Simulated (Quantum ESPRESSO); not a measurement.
# MnAu (Pm-3m) in Quantum ESPRESSO: single point with PBEsol

Aim: the single point of MnAu with PBEsol.

Everything below comes from runs of Quantum ESPRESSO 7.5. Logs are shortened: lines on timing, memory, paths and dates and some standing lists are left out, and cuts for length are marked.

## Step 1: The crystal as given

The structure is cubic, space group Pm-3m (No. 221). The conventional cell has a = 3.208 Å, b = 3.208 Å, c = 3.208 Å, α = 90.00°, β = 90.00°, γ = 90.00°. Au (site symmetry m-3m) has 8 Mn at 2.78 Å as nearest neighbours. Mn (site symmetry m-3m) has 8 Au at 2.78 Å as nearest neighbours.

The cell comes from a database or a generator and needn't be the stable form of this composition.

## Step 2: Single point, PBEsol, collinear spin, ferromagnetic start

pw.in

```
&CONTROL
  calculation = 'scf'
  prefix = 'pwscf'
  outdir = './tmp'
  pseudo_dir = './pseudo'
  tprnfor = .true.
  tstress = .true.
  disk_io = 'low'
/
&SYSTEM
  ibrav = 0
  nat = 2
  ntyp = 2
  ecutwfc = 45
  ecutrho = 360
  nbnd = 23
  occupations = 'smearing'
  smearing = 'fd'
  degauss = 0.00367493
  nspin = 2
  starting_magnetization(1) = 0
  starting_magnetization(2) = 0.2667
/
&ELECTRONS
  conv_thr = 4d-10
  electron_maxstep = 120
  mixing_beta = 0.3
/
ATOMIC_SPECIES
Au   196.9666 au_pbesol_v1.uspp.F.UPF
Mn    54.9380 mn_pbesol_v1.5.uspp.F.UPF
CELL_PARAMETERS angstrom
   3.2077580700    0.0000000000    0.0000000000
   0.0000000000    3.2077580700    0.0000000000
   0.0000000000    0.0000000000    3.2077580700
ATOMIC_POSITIONS crystal
Au     0.0000000000    0.0000000000    0.0000000000
Mn     0.5000000000    0.5000000000    0.5000000000
K_POINTS automatic
8 8 8 0 0 0
```

pp_density.in

```
&INPUTPP
  prefix = 'pwscf'
  outdir = './tmp'
  filplot = 'density.dat'
  plot_num = 0
/
&PLOT
  nfile = 1
  filepp(1) = 'density.dat'
  iflag = 3
  output_format = 6
  fileout = 'density.cube'
/
```

pp_potential.in

```
&INPUTPP
  prefix = 'pwscf'
  outdir = './tmp'
  filplot = 'potential.dat'
  plot_num = 11
/
&PLOT
  nfile = 1
  filepp(1) = 'potential.dat'
  iflag = 3
  output_format = 6
  fileout = 'potential.cube'
/
```

pp_spin.in

```
&INPUTPP
  prefix = 'pwscf'
  outdir = './tmp'
  filplot = 'spin.dat'
  plot_num = 6
/
&PLOT
  nfile = 1
  filepp(1) = 'spin.dat'
  iflag = 3
  output_format = 6
  fileout = 'spin.cube'
/
```

Potentials or basis: GBRV 1.5 PBEsol.

Launch:

```sh
$ OMP_NUM_THREADS=1 mpirun -n 2 pw.x -nk 2 -in pw.in > pw.out
$ OMP_NUM_THREADS=1 mpirun -n 1 pp.x -in pp_density.in > pp_density.out
$ OMP_NUM_THREADS=1 mpirun -n 1 pp.x -in pp_potential.in > pp_potential.out
$ OMP_NUM_THREADS=1 mpirun -n 1 pp.x -in pp_spin.in > pp_spin.out
```

pw.out:

```text
This program is part of the open-source Quantum ESPRESSO suite
     for quantum simulation of materials; please cite
[... 6 lines left out ...]
     using ibrav=0 with symmetry is DISCOURAGED, use correct ibrav instead

     K-points division:     npool     =       2
     Subspace diagonalization in iterative solution of the eigenvalue problem:
     a serial algorithm will be used

     G-vector sticks info
     --------------------
     sticks:   dense  smooth     PW     G-vecs:    dense   smooth      PW
     Sum        1049     517    177                25677     9045    1647

     Using Slab Decomposition

     bravais-lattice index     =            0
     lattice parameter (alat)  =       6.0618  a.u.
     unit-cell volume          =     222.7416 (a.u.)^3
     number of atoms/cell      =            2
     number of atomic types    =            2
     number of electrons       =        26.00
     number of Kohn-Sham states=           23
     kinetic-energy cutoff     =      45.0000  Ry
     charge density cutoff     =     360.0000  Ry
     scf convergence threshold =      4.0E-10
     mixing beta               =       0.3000
     number of iterations used =            8  plain     mixing
     Exchange-correlation= SLA  PW   PSX  PSC
                           (   1   4  10   8   0   0   0)

     celldm(1)=   6.061784  celldm(2)=   0.000000  celldm(3)=   0.000000
     celldm(4)=   0.000000  celldm(5)=   0.000000  celldm(6)=   0.000000

     crystal axes: (cart. coord. in units of alat)
               a(1) = (   1.000000   0.000000   0.000000 )
               a(2) = (   0.000000   1.000000   0.000000 )
               a(3) = (   0.000000   0.000000   1.000000 )

     reciprocal axes: (cart. coord. in units 2 pi/alat)
               b(1) = (  1.000000  0.000000  0.000000 )
               b(2) = (  0.000000  1.000000  0.000000 )
               b(3) = (  0.000000  0.000000  1.000000 )

     PseudoPot. # 1 for Au read from file:
     au_pbesol_v1.uspp.F.UPF
     Pseudo is Ultrasoft + core correction, Zval = 11.0
     Generated by new atomic code, or converted to UPF format
     Using radial grid of  985 points,  7 beta functions with:
                l(1) =   0
                l(2) =   0
                l(3) =   1
                l(4) =   1
                l(5) =   2
                l(6) =   2
                l(7) =   3
     Q(r) pseudized with  6 coefficients,  rinner =    1.900   1.900   1.900
                                                       1.900   1.900   1.900
                                                       1.900

     PseudoPot. # 2 for Mn read from file:
     mn_pbesol_v1.5.uspp.F.UPF
     Pseudo is Ultrasoft + core correction, Zval = 15.0
     Generated by new atomic code, or converted to UPF format
     Using radial grid of  859 points,  6 beta functions with:
                l(1) =   0
                l(2) =   0
                l(3) =   1
                l(4) =   1
                l(5) =   2
                l(6) =   2
     Q(r) pseudized with  8 coefficients,  rinner =    0.950   0.950   0.950
                                                       0.950   0.950

     atomic species   valence    mass     pseudopotential
     Au               11.00   196.96660     Au( 1.00)
     Mn               15.00    54.93800     Mn( 1.00)

     Starting magnetic structure
     atomic species   magnetization
     Au              0.000
     Mn              0.267

     48 Sym. Ops., with inversion, found

   Cartesian axes

     site n.     atom                  positions (alat units)
         1        Au     tau(   1) = (   0.0000000   0.0000000   0.0000000  )
         2        Mn     tau(   2) = (   0.5000000   0.5000000   0.5000000  )

     number of k points=    35  Fermi-Dirac smearing, width (Ry)=  0.0037
                       cart. coord. in units 2pi/alat
        k(    1) = (   0.0000000   0.0000000   0.0000000), wk =   0.0019531
        k(    2) = (   0.0000000   0.0000000   0.1250000), wk =   0.0117188
        k(    3) = (   0.0000000   0.0000000   0.2500000), wk =   0.0117188
        k(    4) = (   0.0000000   0.0000000   0.3750000), wk =   0.0117188
        k(    5) = (   0.0000000   0.0000000  -0.5000000), wk =   0.0058594
        k(    6) = (   0.0000000   0.1250000   0.1250000), wk =   0.0234375
[... 27 lines left out ...]
        k(   34) = (   0.3750000  -0.5000000  -0.5000000), wk =   0.0117188
        k(   35) = (  -0.5000000  -0.5000000  -0.5000000), wk =   0.0019531

     Dense  grid:    25677 G-vectors     FFT dimensions: (  40,  40,  40)

     Smooth grid:     9045 G-vectors     FFT dimensions: (  25,  25,  25)

     Check: negative core charge=   -0.000009
     Generating pointlists ...
     new r_m :   0.3572 (alat units)  2.1655 (a.u.) for type    1
     new r_m :   0.3572 (alat units)  2.1655 (a.u.) for type    2

     Initial potential from superposition of free atoms

     starting charge      25.4998, renormalised to      26.0000
     Starting wfcs are   22 randomized atomic wfcs +    1 random wfcs

     Self-consistent Calculation

     iteration #  1     ecut=    45.00 Ry     beta= 0.30
     Davidson diagonalization with overlap
     ethr =  1.00E-02,  avg # of iterations =  4.6

     total energy              =    -325.72143103 Ry
     estimated scf accuracy    <       0.61685276 Ry

     total magnetization       =     3.90 Bohr mag/cell
     absolute magnetization    =     3.95 Bohr mag/cell

     iteration #  2     ecut=    45.00 Ry     beta= 0.30
     Davidson diagonalization with overlap
     ethr =  2.37E-03,  avg # of iterations =  1.8

     total energy              =    -325.80809182 Ry
     estimated scf accuracy    <       0.02354341 Ry

     total magnetization       =     4.00 Bohr mag/cell
     absolute magnetization    =     4.09 Bohr mag/cell
[... 103 lines left out ...]
     total energy              =    -325.81660738 Ry
     estimated scf accuracy    <          1.2E-09 Ry

     total magnetization       =     4.09 Bohr mag/cell
     absolute magnetization    =     4.23 Bohr mag/cell

     iteration # 12     ecut=    45.00 Ry     beta= 0.30
     Davidson diagonalization with overlap
     ethr =  4.66E-12,  avg # of iterations =  2.1

     negative rho (up, down):  0.000E+00 1.764E-04

     Magnetic moment per site  (integrated on atomic sphere of radius R)
     atom   1 (R=0.357)  charge=  9.1109  magn=  0.0808
     atom   2 (R=0.357)  charge= 13.5889  magn=  3.9084

     End of self-consistent calculation

 ------ SPIN UP ------------

          k = 0.0000 0.0000 0.0000 (  1141 PWs)   bands (ev):

   -66.5898 -35.4331 -35.4331 -35.4331   5.3227   8.3511   8.3511  10.2920
    10.2920  10.2920  12.2577  12.2577  13.1313  13.1313  13.1313  20.7383
    20.7383  20.7383  26.0883  27.8437  27.8437  32.2286  32.2287

          k = 0.0000 0.0000 0.1250 (  1145 PWs)   bands (ev):

   -66.5896 -35.4367 -35.4329 -35.4329   5.5921   8.4461   8.4958  10.2550
    10.2550  10.3584  12.1413  12.3025  12.9129  12.9129  13.0492  19.1664
    21.3045  21.3045  26.6698  27.6773  29.1305  31.8995  32.3604

          k = 0.0000 0.0000 0.2500 (  1141 PWs)   bands (ev):

   -66.5890 -35.4455 -35.4324 -35.4324   6.3450   8.7051   8.8746  10.1660
    10.1660  10.5380  11.8292  12.4063  12.4593  12.4593  12.8320  16.5681
    22.7845  22.7845  26.7715  27.2805  31.3943  31.8475  31.8476
[... 175 lines left out ...]
          k = 0.3750 0.3750-0.5000 (  1118 PWs)   bands (ev):

   -66.5856 -35.4540 -35.4503 -35.4502   8.6557   8.9052   8.9868  10.4172
    10.4395  11.1884  11.7656  11.9477  12.6391  12.7211  16.5446  17.5765
    19.7315  20.6307  20.7897  21.8443  24.4612  24.5470  34.8964

          k = 0.3750-0.5000-0.5000 (  1104 PWs)   bands (ev):

   -66.5854 -35.4537 -35.4537 -35.4501   8.6701   8.8980   8.8980  10.3423
    11.1279  11.1279  11.6282  11.8314  12.6855  12.7453  17.3942  18.5830
    18.5830  19.7847  21.4746  22.3699  23.0403  23.0403  34.8982

          k =-0.5000-0.5000-0.5000 (  1088 PWs)   bands (ev):

   -66.5852 -35.4535 -35.4535 -35.4535   8.8142   8.8142   8.8142  10.9878
    10.9878  10.9878  11.6349  11.6349  12.7489  12.7489  17.7926  20.0317
    20.0727  20.0727  20.0727  21.4902  21.4902  21.4902  34.9016

 ------ SPIN DOWN ----------

          k = 0.0000 0.0000 0.0000 (  1141 PWs)   bands (ev):

   -62.2192 -31.1592 -31.1592 -31.1592   5.7024   8.6814   8.6814  10.6636
    10.6636  10.6636  15.4902  15.4902  16.5333  16.5333  16.5333  21.2683
    21.2683  21.2683  27.2692  28.9991  28.9991  32.3896  32.3896

          k = 0.0000 0.0000 0.1250 (  1145 PWs)   bands (ev):

   -62.2189 -31.1638 -31.1590 -31.1590   5.9701   8.7499   8.8277  10.5805
    10.5805  10.6999  15.3746  15.4894  16.2602  16.2602  16.4736  19.8918
    21.9305  21.9305  27.8251  28.8803  30.1370  32.0352  32.5866

          k = 0.0000 0.0000 0.2500 (  1141 PWs)   bands (ev):

   -62.2183 -31.1749 -31.1583 -31.1583   6.7029   8.9253   9.2457  10.3856
    10.3856  10.7903  15.0845  15.1761  15.7619  15.7619  16.3268  17.8527
    23.5509  23.5509  27.8159  28.5824  31.4891  32.4556  32.4870
[... 175 lines left out ...]
          k = 0.3750 0.3750-0.5000 (  1118 PWs)   bands (ev):

   -62.2142 -31.1851 -31.1805 -31.1804   8.8943   9.0900   9.1931  10.9404
    11.1797  12.7885  13.4826  14.1353  16.5586  16.7450  18.2975  19.1387
    20.1376  22.0297  22.1223  22.7980  25.2590  25.4545  35.0003

          k = 0.3750-0.5000-0.5000 (  1104 PWs)   bands (ev):

   -62.2139 -31.1847 -31.1847 -31.1802   8.8669   9.0803   9.0803  11.0342
    11.6715  13.3813  13.4828  13.4828  16.6664  16.8489  18.1973  19.9909
    19.9909  21.2004  22.3509  23.5227  23.9368  23.9368  35.0014

          k =-0.5000-0.5000-0.5000 (  1088 PWs)   bands (ev):

   -62.2136 -31.1845 -31.1845 -31.1845   8.9671   8.9671   8.9671  11.6783
    11.6783  13.4144  13.4144  13.4144  16.8546  16.8546  17.7726  21.5381
    21.5381  21.5381  21.7024  22.3122  22.3122  22.3122  35.0059

     the Fermi energy is    14.6318 ev

!    total energy              =    -325.81660739 Ry
     estimated scf accuracy    <          9.9E-11 Ry
     smearing contrib. (-TS)   =      -0.00080783 Ry
     internal energy E=F+TS    =    -325.81579956 Ry

     The total energy is F=E-TS. E is the sum of the following terms:
     one-electron contribution =    -102.97528192 Ry
     hartree contribution      =      71.08891078 Ry
     xc contribution           =     -88.32267115 Ry
     ewald contribution        =    -205.60675726 Ry

     total magnetization       =     4.09 Bohr mag/cell
     absolute magnetization    =     4.23 Bohr mag/cell

     convergence has been achieved in  12 iterations

     negative rho (up, down):  0.000E+00 1.764E-04

     Forces acting on atoms (cartesian axes, Ry/au):

     atom    1 type  1   force =     0.00000000    0.00000000    0.00000000
     atom    2 type  2   force =     0.00000000    0.00000000    0.00000000

     Total force =     0.000000     Total SCF correction =     0.000000

     Computing stress (Cartesian axis) and pressure

     negative rho (up, down):  0.000E+00 1.764E-04
          total   stress  (Ry/bohr**3)                   (kbar)     P=      -61.20
  -0.00041603   0.00000000   0.00000000          -61.20        0.00        0.00
   0.00000000  -0.00041603   0.00000000            0.00      -61.20        0.00
   0.00000000   0.00000000  -0.00041603            0.00        0.00      -61.20

=------------------------------------------------------------------------------=
   JOB DONE.
=------------------------------------------------------------------------------=
```

It took 14 s on 2 MPI ranks of AMD EPYC 9R45 (Zen 5), shared host; peak memory 0.32 GiB.

What came out:

- Free energy: -4432.9608 eV
- Pressure: -6.1 GPa
- Band gap on the k mesh: none (metal or under the smearing width)
- Net moment: 4.09 μB per cell
- Absolute moment: 4.23 μB per cell
- Site moments: Au +0.08; Mn +3.91 μB
- Valence electrons inside the program's atomic spheres: Au 9.11; Mn 13.59

The run has no spin-orbit coupling, so splittings on Au are missing.
